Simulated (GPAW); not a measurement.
Runs of GPAW 26.7.0 on ZrS2. The structure is trigonal, space group P-3m1 (No. 164). The conventional cell has a = 3.691 Å, b = 3.691 Å, c = 6.041 Å, α = 90.00°, β = 90.00°, γ = 120.00°. Zr (site symmetry -3m) has 6 S at 2.57 Å as nearest neighbours. Around S (site symmetry 3m) lie 3 Zr at 2.57 Å. The cell is a database's computed one.

| task | level | potentials or basis | spin | U | cell | k mesh | cutoff (eV) | maxiter | eigensolver | optimizer | fmax | max steps | gap on the mesh (eV) | pressure (GPa) | relaxed volume (Å³/atom) | largest force (eV/Å) |
| --- | --- | --- | --- | --- | --- | --- | --- | --- | --- | --- | --- | --- | --- | --- | --- | --- |
| single point | LDA+U | the program's PAW data sets (release 1.2.1) made for this functional, pw | off | Zr d U = 1 eV | as given | 7 × 7 × 4 | 500 | 120 | - | - | - | - | 1.10 | -4.2 | - | 0.26 |
| relaxation of cell and atoms | OLYP | PAW data sets generated in the run's folder for this functional, pw | off | - | relaxed | 6 × 6 × 3 | 600 | 150 | davidson | BFGS | 0.02 eV/Å | 60 | (b) | 0.0 | 32.05 | 0.01 |
| band structure | vdW-DF2 | GPAW PAW data sets (gpaw-data 1.2.1), pw | SOC, no magnetisation | - | as given | 6 × 6 × 3 | 600 | 150 | - | - | - | - | 1.19 | - | - | 0.57 |
| relaxation of cell and atoms | PBE+D4 | GPAW PAW data sets (gpaw-data 1.2.1), pw | off | - | relaxed | 6 × 6 × 3 | 600 | 150 | - | BFGS | 0.05 eV/Å | 60 | (a) | 0.0 | 22.27 | 0.01 |
| band structure | mBEEF | GPAW PAW data sets (gpaw-data 1.2.1), pw | SOC, no magnetisation | - | as given | 6 × 6 × 3 | 600 | 150 | - | - | - | - | 1.58 | -0.2 | - | 0.26 |
| band structure | r2SCAN+U | GPAW PAW data sets (gpaw-data 1.2.1), pw | off | Zr d U = 1 eV | as given | 6 × 6 × 3 | 600 | 150 | - | - | - | - | 1.60 | 0.7 | - | 0.04 |
| relaxation of cell and atoms | mBEEF | GPAW PAW data sets (gpaw-data 1.2.1), pw | off | - | relaxed | 6 × 6 × 3 | 600 | 150 | - | LBFGS | 0.01 eV/Å | 60 | 1.76 | 0.0 | 25.21 | - |

Alike in all rows: smearing fermi-dirac 0.05 eV.

Question: Estimate the missing entries.

Answer: (a) 0.85; (b) 1.39.

Caveats: an odd mesh through Γ misses points on the zone boundary, where band edges often lie (some runs); the PAW data sets were made with another functional, which shifts forces and pressure a little (some runs); the real-space grid changes only in steps as the cell moves (some runs); spin-orbit coupling was added after a scalar SCF, so levels and gaps hold it while energy, forces, pressure and moments don't (some runs); this program's spin-orbit splittings come out too wide for heavy elements (some runs); the mesh misses the band edges, which the band path finds closer together (some runs); the cutoff is short for stress and forces, so pressures can be off by a GPa or more (some runs).

A k mesh can miss the band edges, and rows without SOC leave out spin-orbit coupling on Zr.

Wall times with 3 atoms in the input, where recorded: LDA+U single point, 17 s; vdW-DF2 band structure, 57 s; mBEEF band structure, 2.9 min; r2SCAN+U band structure, 3.1 min; OLYP cell relaxation, 3.2 min; mBEEF cell relaxation, 18 min. They ran on one thread of various Arm Neoverse and Intel Xeon processors. The times give a sense of scale, and aren't a controlled comparison. The hosts were shared, so the times are rough.
